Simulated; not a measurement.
BAs (F-43m), random displacements

Theory: DFT PBE, scalar-relativistic, plane waves, PAW. The runs took a 420 eV cutoff, a Γ-centred 6×6×6 mesh and Gaussian smearing (0.05 eV). No spin polarisation. Energies are free energies at this smearing, counted from the undisturbed cell; pressure is positive in compression.

Zero of the scan (as given, not relaxed at this level):

```
CELL_PARAMETERS angstrom
4.77700 0.00000 0.00000
0.00000 -4.77700 0.00000
0.00000 0.00000 -4.77700
ATOMIC_POSITIONS crystal
B 0.00000 0.50000 0.50000
B 0.50000 0.00000 0.50000
B 0.50000 0.50000 0.00000
B 0.00000 0.00000 0.00000
As 0.75000 0.75000 0.75000
As 0.25000 0.25000 0.75000
As 0.25000 0.75000 0.25000
As 0.75000 0.25000 0.25000
```

The atoms are displaced (Å, in the unstrained cell):

| atom | ux | uy | uz |
| --- | --- | --- | --- |
| B1 | -0.318 | -0.090 | -0.068 |
| B2 | 0.407 | -0.219 | 0.407 |
| B3 | 0.223 | 0.341 | 0.111 |
| B4 | -0.058 | -0.168 | -0.159 |
| As5 | -0.224 | -0.100 | -0.192 |
| As6 | -0.088 | -0.098 | 0.279 |
| As7 | -0.235 | 0.274 | -0.408 |
| As8 | 0.292 | 0.061 | 0.031 |

Strain (Voigt, engineering shear): (0.0490, -0.0162, 0.0086, 0.0294, 0.0344, 0.0669).

**Question.** What are the energy change, the stress and the forces?

**Answer.** ΔE = 1294.7 meV/atom; stress (xx, yy, zz, yz, xz, xy; compression positive) (19.99, 22.75, 14.82, -4.84, 15.48, -12.48) GPa.
| atom | Fx (eV/Å) | Fy | Fz |
| --- | --- | --- | --- |
| B1 | -2.11 | 0.30 | -4.47 |
| B2 | -10.59 | 8.29 | -8.81 |
| B3 | -2.80 | -0.99 | 0.48 |
| B4 | 5.19 | 6.09 | 5.28 |
| As5 | 1.85 | -1.62 | 1.38 |
| As6 | 1.43 | 2.34 | -3.07 |
| As7 | 5.72 | -5.87 | 6.36 |
| As8 | 1.31 | -8.54 | 2.85 |

Cost: 1 run of about 3.4 core-minutes, on AMD EPYC (Zen 3) (shared hosts).